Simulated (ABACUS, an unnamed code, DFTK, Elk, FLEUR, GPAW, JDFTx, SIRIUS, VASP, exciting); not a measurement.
# ZrC: 12 runs at one level of theory

```
Zr C
1.0
     0.00000    2.36500    2.36500
     2.36500    0.00000    2.36500
     2.36500    2.36500    0.00000
Zr C
1 1
Direct
  0.50000 0.50000 0.50000
  0.00000 0.00000 0.00000
```

Alike in all runs: task equation of state; functional PBE; k mesh 10 × 10 × 10; occupations fermi-dirac, width 0.05 eV; no spin polarisation; no spin-orbit coupling.

```tsv
program and potentials	plane-wave cutoff (eV)	notes	equilibrium volume (Å³/atom)	bulk modulus (GPa)
GPAW, GPAW PAW data sets (gpaw-data 1.2.1)	800	-	13.00	222.7
VASP, PBE PAW files C, Zr_sv, 520 eV	520	-	13.07	221.4
DFTK, PseudoDojo SR PBE 0.4.1 standard (PBE)	1116	-	13.06	221.6
ABACUS, PseudoDojo NC SR 0.4.1 PBE standard, plane waves	1116	-	13.06	221.6
FLEUR, all-electron, FLAPW	-	-	13.06	221.8
Elk, all-electron APW+lo, large basis	-	-	13.06	221.8
SIRIUS, PseudoDojo 0.4.1 PBE standard (scalar relativistic)	1127	-	13.06	221.6
SIRIUS, all-electron FP-LAPW, apw+lo standard	-	-	13.05	221.5
unnamed code, unnamed-code PAW (earlier soft set)	420	-	13.05	221.9
exciting, all-electron LAPW+lo, shipped species files, valence relativity iora*	-	-	13.06	222.3
JDFTx, PseudoDojo-SR-PBE-0.5-standard	1116	-	13.06	221.6
unnamed code, all-electron LAPW, scalar-relativistic	-	-	13.05	221.7
```

The equilibrium volume spans 13.00 (GPAW, GPAW PAW data sets (gpaw-data 1.2.1)) to 13.07 Å³/atom (VASP, PBE PAW files C, Zr_sv, 520 eV), with all-electron results at 13.05 to 13.06. The bulk modulus spans 221.4 (VASP, PBE PAW files C, Zr_sv, 520 eV) to 222.7 GPa (GPAW, GPAW PAW data sets (gpaw-data 1.2.1)), with all-electron results at 221.5 to 222.3.

The functional is the same throughout but for its coding, so the spread measures potentials, basis and numerics; runs on potential files found faulty are left out.

The calculations agree closely on a compact, stiff carbide, and the pseudopotential and PAW descriptions largely reproduce the all-electron equation of state. The stiffness reflects strong covalent overlap between Zr d and C p states, supplemented by ionic and metallic bonding. In the stoichiometric rocksalt carbide, the valence electrons largely fill the bonding states and leave the antibonding ones nearly empty, so compression and expansion both cost considerable energy.

GPAW stands slightly apart, with the smallest volume and the largest bulk modulus. This pairing is what a slightly shorter equilibrium bond would produce, and its origin probably lies in the Zr or C data set, though the comparison cannot separate that from other numerical differences. Volume alone does not order the remaining results: the all-electron SIRIUS run combines 13.05 Å³/atom with 221.5 GPa, softer than several runs at larger volume. Agreement for the ideal crystal does not establish equal accuracy for carbon-deficient ZrC, where vacancies disrupt the metal–carbon bonding network.

Wall-clock times with 2 atoms in the input, where recorded: PBE equation of state in the unnamed code (2 runs), 5.2 to 61 s each on one thread. The hosts were shared, and the unnamed code was a development build.
